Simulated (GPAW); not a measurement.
# SnSe2 (P-3m1) in GPAW: settings compared, part 2 of 2

GPAW 26.7.0. The steps go on from the part before.

### 5 Band structure, RPBE, spin-orbit coupling, no magnetisation

Contents of run.py:

```python
import numpy as np
from ase import Atoms
from ase.dft.bandgap import bandgap
from ase.io import write
from ase.units import GPa
from gpaw import GPAW, PW
from gpaw.spinorbit import soc_eigenstates

atoms = Atoms(['Sn', 'Se', 'Se'],
              cell=[[3.811, 0.0, 0.0],
                    [-1.9055, 3.3004228138, 0.0],
                    [0.0, 0.0, 6.136]],
              scaled_positions=[[0.0, 0.0, 0.0],
                                [0.6666666667, 0.3333333333, 0.751],
                                [0.3333333333, 0.6666666667, 0.249]],
              pbc=True)

calc = GPAW(mode=PW(600),
            xc='RPBE',
            kpts={'size': (6, 6, 3), 'gamma': True},
            occupations={'name': 'fermi-dirac', 'width': 0.05},
            nbands=24,
            convergence={'density': 1e-05, 'energy': 1e-05},
            maxiter=150,
            txt='gpaw.txt')
atoms.calc = calc
energy = atoms.get_potential_energy()
forces = atoms.get_forces()
stress = atoms.get_stress()
calc.write('gs.gpw')
write('result.traj', atoms)
print(f'Energy: {energy:.6f} eV')
print('Forces (eV/A):')
print(forces.round(4))
print('Stress (GPa):', (stress / GPa).round(3))
print('Fermi level:', round(calc.get_fermi_level(), 4), 'eV')
print(f'Gap: {bandgap(calc)[0]:.4f} eV, direct: {bandgap(calc, direct=True)[0]:.4f} eV')

path = atoms.cell.bandpath('GMKGALHA,LM,KH', npoints=80, eps=1e-4)
bs_calc = calc.fixed_density(kpts=path, symmetry='off', nbands=39,
                             convergence={'bands': 'CBM+6.0', 'eigenstates': 1e-6}, txt='bands.txt')
bs = bs_calc.band_structure()
bs.write('bs.json')
print(f'Gap on the path: {bandgap(bs_calc)[0]:.4f} eV')

soc = soc_eigenstates(bs_calc, theta=90, phi=0)
np.savetxt('soc_bands.dat', soc.eigenvalues(), fmt='%.4f')
mesh = soc_eigenstates('gs.gpw', theta=90, phi=0)
np.savetxt('soc_mesh.dat', mesh.eigenvalues(), fmt='%.4f')
print('Fermi level with spin-orbit coupling:', round(mesh.fermi_level, 4), 'eV')
```

Potentials or basis: the program's PAW data sets (release 1.2.1) made for this functional, pw.

The run is started by

```bash
$ OMP_NUM_THREADS=1 python run.py
```

Results (log left out):

- Free energy: -10.8976 eV
- Pressure: 7.2 GPa
- Largest force: 0.782 eV/Å
- Band gap on the k mesh: 0.81 eV, indirect (least direct gap 1.18 eV)
- Band gap along the path: 0.79 eV, indirect (least direct gap 1.18 eV)

Forces on the atoms (eV/Å):
```
Sn   0.000  0.000  0.000
Se   0.000  0.000 -0.782
Se   0.000  0.000  0.782
```

Stress tensor (GPa, compression positive):
```
6.72 0.00 0.00
0.00 6.72 0.00
0.00 0.00 8.27
```

Levels at the corners of the path, in eV from the valence-band top:
| point | band 22 | band 23 | band 24 | band 25 | band 26 | band 27 | band 28 | band 29 | band 30 | band 31 |
| --- | --- | --- | --- | --- | --- | --- | --- | --- | --- | --- |
| Γ | -0.60 | -0.34 | -0.34 | -0.02 | -0.02 | 1.16 | 1.16 | 2.91 | 2.91 | 4.39 |
| M | -2.68 | -1.26 | -1.26 | -0.38 | -0.38 | 1.15 | 1.15 | 3.80 | 3.80 | 5.47 |
| K | -3.42 | -1.60 | -1.60 | -1.54 | -1.54 | 1.45 | 1.45 | 6.50 | 6.50 | 6.72 |
| Γ | -0.60 | -0.34 | -0.34 | -0.02 | -0.02 | 1.16 | 1.16 | 2.91 | 2.91 | 4.39 |
| A | -0.69 | -0.47 | -0.47 | -0.19 | -0.19 | 2.45 | 2.45 | 2.89 | 2.89 | 4.15 |
| L | -2.02 | -0.98 | -0.98 | -0.69 | -0.69 | 0.88 | 0.88 | 4.28 | 4.28 | 4.86 |
| H | -3.78 | -0.50 | -0.50 | -0.40 | -0.40 | 2.53 | 2.53 | 4.66 | 4.66 | 4.86 |
| A | -0.69 | -0.47 | -0.47 | -0.19 | -0.19 | 2.45 | 2.45 | 2.89 | 2.89 | 4.15 |
| L | -2.02 | -0.98 | -0.98 | -0.69 | -0.69 | 0.88 | 0.88 | 4.28 | 4.28 | 4.86 |
| M | -2.68 | -1.26 | -1.26 | -0.38 | -0.38 | 1.15 | 1.15 | 3.80 | 3.80 | 5.47 |
| K | -3.42 | -1.60 | -1.60 | -1.54 | -1.54 | 1.45 | 1.45 | 6.50 | 6.50 | 6.72 |
| H | -3.78 | -0.50 | -0.50 | -0.40 | -0.40 | 2.53 | 2.53 | 4.66 | 4.66 | 4.86 |

Caveat: spin-orbit coupling was added after a scalar SCF, so levels and gaps hold it while energy, forces, pressure and moments don't; this program's spin-orbit splittings come out too wide for heavy elements; this functional lacks dispersion, which binds the layers, so the pressure and a relaxed spacing across them are unreliable.

### 6 Band structure, AM05, spin-orbit coupling, no magnetisation

Edit run.py of step 5 so:

```diff
@@ -1,20 +1,14 @@
 import numpy as np
-from ase import Atoms
 from ase.dft.bandgap import bandgap
-from ase.io import write
+from ase.io import read, write
 from ase.units import GPa
-from gpaw import GPAW, PW
+from gpaw import GPAW, PW, setup_paths
 from gpaw.spinorbit import soc_eigenstates
 
-atoms = Atoms(['Sn', 'Se', 'Se'],
-              cell=[[3.811, 0.0, 0.0],
-                    [-1.9055, 3.3004228138, 0.0],
-                    [0.0, 0.0, 6.136]],
-              scaled_positions=[[0.0, 0.0, 0.0],
-                                [0.6666666667, 0.3333333333, 0.751],
-                                [0.3333333333, 0.6666666667, 0.249]],
-              pbc=True)
+setup_paths.insert(0, '.')
+
+atoms = read('SnSe2.cif')
 
 calc = GPAW(mode=PW(600),
-            xc='RPBE',
+            xc='AM05',
             kpts={'size': (6, 6, 3), 'gamma': True},
@@ -38,3 +32,3 @@
 
-path = atoms.cell.bandpath('GMKGALHA,LM,KH', npoints=80, eps=1e-4)
+path = atoms.cell.bandpath('GMKGALHA,LM,KH', npoints=60, eps=1e-4)
 bs_calc = calc.fixed_density(kpts=path, symmetry='off', nbands=39,
```

Contents of SnSe2.cif:

```cif
data_SnSe2
_cell_length_a 3.81100000
_cell_length_b 3.81100000
_cell_length_c 6.13600000
_cell_angle_alpha 90.00000000
_cell_angle_beta 90.00000000
_cell_angle_gamma 120.00000000
_space_group_name_H-M_alt 'P1'
_space_group_name_Hall 'P 1'
_space_group_IT_number 1
loop_
_space_group_symop_operation_xyz
'x,y,z'
loop_
_atom_site_label
_atom_site_type_symbol
_atom_site_symmetry_multiplicity
_atom_site_Wyckoff_symbol
_atom_site_fract_x
_atom_site_fract_y
_atom_site_fract_z
_atom_site_occupancy
Sn1 Sn 1 a 0.0000000000 0.0000000000 0.0000000000 1
Se1 Se 1 a 0.6666666667 0.3333333333 0.7510000000 1
Se2 Se 1 a 0.3333333333 0.6666666667 0.2490000000 1
```

Potentials or basis: PAW data sets generated in the run's folder for this functional, pw.

The run is started by

```bash
$ gpaw-setup -f AM05 Se Sn
$ OMP_NUM_THREADS=1 python run.py
```

gpaw.txt:

```text
__  _  _
 | _ |_)|_||  |
 |__||  | ||/\| - 26.7.0

Input parameters:
  mode=PW(ecut=600.0),
  convergence={'density': 1e-05, 'energy': 1e-05},
  kpts=MonkhorstPack(size=(6, 6, 3), gamma=True),
  maxiter=150,
  nbands=24,
  occupations=Occupations(name='fermi-dirac', width=0.05),
  xc=XC(name='AM05')

Diagonalizing LCAO Hamiltonian
Converting LCAO to pw mode

             Se

         Se

       Sn

Atoms  # Å, Bohr magnetons
|   | symbol |         x |        y |        z |    initial magnetic moments |
|---|--------|-----------|----------|----------|-----------------------------|
| 0 |     Sn |  0.000000 | 0.000000 | 0.000000 | ( 0.0000,  0.0000,  0.0000) |
| 1 |     Se |  1.905500 | 1.100141 | 4.608136 | ( 0.0000,  0.0000,  0.0000) |
| 2 |     Se | -0.000000 | 2.200282 | 1.527864 | ( 0.0000,  0.0000,  0.0000) |

Unit cell  # Å
| periodic |         x |        y |        z |  lengths |     angles |
|----------|-----------|----------|----------|----------|------------|
|      yes |  3.811000 | 0.000000 | 0.000000 | 3.811000 |  90.000000 |
|      yes | -1.905500 | 3.300423 | 0.000000 | 3.811000 |  90.000000 |
|      yes |  0.000000 | 0.000000 | 6.136000 | 6.136000 | 120.000000 |

Number of symmetries: 12
Symmetry operations  # r_c * U_cc + t_c -> r_c
|    | kind |            matrix            |
|----|------|------------------------------|
|  0 |  σ   |  1, 1, 0,  0,-1, 0,  0, 0, 1 |
|  1 |  S6  |  1, 1, 0, -1, 0, 0,  0, 0,-1 |
|  2 |  E   |  1, 0, 0,  0, 1, 0,  0, 0, 1 |
|  3 |  C2  |  1, 0, 0, -1,-1, 0,  0, 0,-1 |
|  4 |  C2  |  0, 1, 0,  1, 0, 0,  0, 0,-1 |
|  5 |  C3  |  0, 1, 0, -1,-1, 0,  0, 0, 1 |
|  6 |  S6  |  0,-1, 0,  1, 1, 0,  0, 0,-1 |
|  7 |  σ   |  0,-1, 0, -1, 0, 0,  0, 0, 1 |
|  8 |  σ   | -1, 0, 0,  1, 1, 0,  0, 0, 1 |
|  9 |  i   | -1, 0, 0,  0,-1, 0,  0, 0,-1 |
| 10 |  C3  | -1,-1, 0,  1, 0, 0,  0, 0, 1 |
| 11 |  C2  | -1,-1, 0,  0, 1, 0,  0, 0,-1 |

BZ-sampling:
  Number of BZ points: 108
  Number of IBZ points: 17

  Monkhorst-Pack size: [6, 6, 3]
  Monkhorst-Pack shift: [0.08333333333333333, 0.08333333333333333, 0.0]

K-points  # in reciprocal-cell coordinates
|     |                                coordinates |     weight |
|-----|--------------------------------------------|------------|
|   0 | (  0.00000000,   0.00000000,   0.00000000) | 0.00925926 |
|   1 | (  0.00000000,   0.00000000,   0.33333333) | 0.01851852 |
|   2 | (  0.16666667,   0.00000000,  -0.33333333) | 0.05555556 |
|   3 | (  0.16666667,   0.00000000,   0.00000000) | 0.05555556 |
|   4 | (  0.16666667,   0.00000000,   0.33333333) | 0.05555556 |
|   5 | (  0.33333333,  -0.16666667,   0.00000000) | 0.05555556 |
|   6 | (  0.33333333,  -0.16666667,   0.33333333) | 0.11111111 |
|   7 | (  0.33333333,   0.00000000,  -0.33333333) | 0.05555556 |
|   8 | (  0.33333333,   0.00000000,   0.00000000) | 0.05555556 |
|   9 | (  0.33333333,   0.00000000,   0.33333333) | 0.05555556 |
[... 79 lines left out ...]
  PPCG
  Converge bands: occupied
  niter=2

density mixing:
  MSR1-Mixer
  Pratt-step length: 0.05
  Maximum mixing coefficient: 0.75
  Old densities: 10
  SVD Regularization: 0.005
  Good broyden scale: 1.0
  Trust region scale: 1.0
  Backstep threshold: 4.0
  History deletion threshold: 6.0
  Fourier metric: weight=20.0, sigma=0.015

occupation numbers:
  Fermi-Dirac:
    width: 0.0500  # eV

poisson solver:
  ecut: 4800.0  # eV

xc functional:
  name: AM05 with 2 nearest neighbor stencil

convergence criteria:
- Maximum integral of absolute [dens]ity change: 1e-05 electrons / valence electron
- Maximum [total energy] change in last 3 cyles: 1e-05 eV / valence electron
- Maximum integral of absolute [eigenst]ate change: 4e-08 eV^2 / valence electron
maximum number of iterations: 150

SCF iterations
|iter     | |      energy | eigst |  dens |
|---------|-|-------------|-------|-------|
|iter:   1| |  -12.614293 | +0.04 |       |
|iter:   2| |  -12.566852 | -2.20 | -1.23 |
|iter:   3| |  -12.391809 | -2.06 | -1.27 |
|iter:   4| |  -12.384112 | -2.76 | -1.78 |
|iter:   5| |  -12.383533 | -4.15 | -2.36 |
|iter:   6| |  -12.383542 | -4.61 | -2.64 |
|iter:   7| |  -12.383560c| -5.86 | -3.37 |
|iter:   8| |  -12.383562c| -6.87 | -3.99 |
|iter:   9| |  -12.383562c| -8.04c| -4.70 |
|iter:  10| |  -12.383562c| -8.46c| -5.39c|

Converged in 10 steps
Energy contributions relative to reference atoms: (reference = -299915.387791)

Energy contributions:
  Kinetic:          27.145948
  Coulomb:         -24.471925
  Zero:             -0.111295
  External:          0.000000
  Xc:              -14.946262
  Entropy:          -0.000055
  Spinorbit:         0.000000
  ----------------------------
  Free energy:     -12.383589
  Extrapolated:    -12.383562

dipole moment: (-6.364875, -11.024287, -20.495866)  # |e|*Ang

Fermi level: 5.441
Eigenvalues  # (at kpt = [0.000, 0.000, 0.000])
| band index |      eig [eV] | occ [0-2] |
|------------|---------------|-----------|
|          0 |       -16.136 |     2.000 |
|        ... |               |           |
|          5 |        -8.926 |     2.000 |
|          6 |        -7.137 |     2.000 |
|          7 |        -1.001 |     2.000 |
|          8 |         4.366 |     2.000 |
|          9 |         4.366 |     2.000 |
|         10 |         4.681 |     2.000 |
[... 8 lines left out ...]
|         19 |        13.987 |     0.000 |
|         20 |        14.688 |     0.000 |
|        ... |               |           |
|         23 |        15.854 |     0.000 |

Gap: 0.747 eV
Transition (v -> c):
  (s=0, k=0, n=12, [0.00, 0.00, 0.00]) -> (s=0, k=16, n=13, [0.50, 0.50, 0.33])
Direct/indirect transitions are different
Direct gap: 1.077 eV
Transition at: (s=0, k=0, n=12, [0.00, 0.00, 0.00])

Forces  # eV/Ang
|        x |        y |        z |
|----------|----------|----------|
|  0.00000 | -0.00000 |  0.00000 |  # Sn   0
| -0.00000 |  0.00000 | -0.44670 |  # Se   1
|  0.00000 | -0.00000 |  0.44670 |  # Se   2

Stress tensor  # eV/Ang^3
|         x |         y |         z |
|-----------|-----------|-----------|
| -0.012177 |  0.000000 |  0.000000 |
|  0.000000 | -0.012177 |  0.000000 |
|  0.000000 |  0.000000 | -0.024872 |

# Writing to gs.gpw (mode='')
```

stdout:

```text
Energy: -12.383562 eV
Forces (eV/A):
[[ 0.     -0.      0.    ]
 [-0.      0.     -0.4467]
 [ 0.     -0.      0.4467]]
Stress (GPa): [-1.951 -1.951 -3.985  0.     0.     0.   ]
Fermi level: 5.4414 eV
Gap: 0.7473 eV, direct: 1.0773 eV
Gap on the path: 0.7243 eV
Fermi level with spin-orbit coupling: 5.4856 eV
```

What came out:

```yaml
Free_energy: -12.3836 eV
Pressure: 2.6 GPa
Largest_force: 0.447 eV/Å
Band_gap_on_the_k_mesh: 0.69 eV, indirect (least direct gap 1.02 eV)
Band_gap_along_the_path: 0.70 eV, indirect (least direct gap 1.02 eV)
```

Forces on the atoms (eV/Å):
```
Sn   0.000  0.000  0.000
Se   0.000  0.000 -0.447
Se   0.000  0.000  0.447
```

Stress tensor (GPa, compression positive):
```
1.95 0.00 0.00
0.00 1.95 0.00
0.00 0.00 3.98
```

Levels at the corners of the path, in eV from the valence-band top:
```csv
point,band 23,band 24,band 25,band 26,band 27,band 28,band 29,band 30
Γ,-0.34,-0.34,-0.02,-0.02,1.00,1.00,2.76,2.76
M,-1.30,-1.30,-0.38,-0.38,1.06,1.06,3.65,3.65
K,-1.63,-1.63,-1.57,-1.57,1.34,1.34,6.40,6.40
Γ,-0.34,-0.34,-0.02,-0.02,1.00,1.00,2.76,2.76
A,-0.47,-0.47,-0.18,-0.18,2.35,2.35,2.73,2.73
L,-1.00,-1.00,-0.70,-0.70,0.78,0.78,4.13,4.13
H,-0.50,-0.50,-0.40,-0.40,2.46,2.46,4.52,4.52
A,-0.47,-0.47,-0.18,-0.18,2.35,2.35,2.73,2.73
L,-1.00,-1.00,-0.70,-0.70,0.78,0.78,4.13,4.13
M,-1.30,-1.30,-0.38,-0.38,1.06,1.06,3.65,3.65
K,-1.63,-1.63,-1.57,-1.57,1.34,1.34,6.40,6.40
H,-0.50,-0.50,-0.40,-0.40,2.46,2.46,4.52,4.52
```

Caveat: spin-orbit coupling was added after a scalar SCF, so levels and gaps hold it while energy, forces, pressure and moments don't; this program's spin-orbit splittings come out too wide for heavy elements; this functional lacks dispersion, which binds the layers, so the pressure and a relaxed spacing across them are unreliable.

### 7 Summary

```tsv
level	potentials or basis	spin	band points	data set	older calculator (legacy_gpaw)	spin axis theta (degrees)	spin axis phi (degrees)	gap on the mesh (eV)	pressure (GPa)	largest force (eV/Å)
LDA	PAW data sets generated in the run's folder for this functional, pw	off	80	-	-	-	-	0.63	0.6	0.41
PBE	JTH PAW 2.0, PBE, pw	off	80	Se jth, Sn jth	-	-	-	0.78	6.6	0.74
optB88-vdW	GPAW PAW data sets (gpaw-data 1.2.1), pw	SOC, no magnetisation	80	-	yes	0	0	0.68	-	1.00
RPBE	the program's PAW data sets (release 1.2.1) made for this functional, pw	SOC, no magnetisation	80	-	-	90	0	0.81	7.2	0.78
AM05	PAW data sets generated in the run's folder for this functional, pw	SOC, no magnetisation	60	-	-	90	0	0.69	2.6	0.45
```

Alike in all rows: task band structure; cell as given; k mesh 6 × 6 × 3; cutoff (eV) 600; smearing fermi-dirac 0.05 eV.

Caveats: this functional lacks dispersion, which binds the layers, so the pressure and a relaxed spacing across them are unreliable (some runs); spin-orbit coupling was added after a scalar SCF, so levels and gaps hold it while energy, forces, pressure and moments don't (some runs); this program's spin-orbit splittings come out too wide for heavy elements (some runs); spin-orbit coupling is left out, which moves the levels of the heavy elements (some runs); the program truncates these outside data sets (some runs); the PAW data sets were made with another functional, which shifts forces and pressure a little (some runs).

Absolute energies hang on the potentials; compare differences alone.
